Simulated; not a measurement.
# Mg$_{4}$Te$_{3}$Se: from a migration barrier to a jump rate

The calculation used DFT PBE, scalar-relativistic, plane waves, PAW. Settings: plane waves to 420 eV, k-mesh 4×4×2 (Γ-centred), Gaussian smearing 0.05 eV. No spin polarisation.

In a supercell of 16 sites an atom of Te jumps into a neighbouring Te vacancy, a = 4.52 Å from site to site in the perfect crystal, with a cell charge of +2 (uniform background, no finite-size correction). The half-way point, relaxed in its symmetry, lies 2.020 eV above the relaxed vacancy. Take it as the barrier; the order of the saddle wasn't checked, and the cell is small.

Question: With an assumed attempt frequency of 10¹³ s⁻¹, how often does the jump happen, and how fast does the vacancy diffuse?

Answer: Transition-state theory gives Γ = ν exp(−E/k_BT), and one such jump direction contributes Γa²/6 to the vacancy's diffusion coefficient averaged over directions:

```csv
T (K),E/k_BT,Γ (1/s),Γa²/6 (cm²/s)
300,78.1,1.2 × 10^-21,3.9 × 10^-37
600,39.1,1.1 × 10^-4,3.7 × 10^-20
1000,23.4,6.6 × 10^2,2.2 × 10^-13
1500,15.6,1.6 × 10^6,5.6 × 10^-10
```

The rate reaches one jump a second at T = E/(k_B ln 10¹³) = 783 K. The number of equivalent jumps multiplies D if they link up through the crystal; a hop between two sites alone gives no long-range diffusion, which then waits on a higher barrier. In either case the atoms' own diffusion carries the vacancy concentration and a correlation factor besides. Rows above the melting point are formal, and so are rows where E/k_BT falls under about 3, since the theory needs rare jumps.

Question: How much does an error of 0.1 eV in the barrier matter?

Answer: It multiplies the rate by exp(0.1 eV/k_BT): 48 at 300 K and 3.2 at 1000 K, more than the usual doubt about ν at low temperature.

Cost: 2 runs of about 21 core-minutes in all, on Arm Neoverse V2 (shared hosts).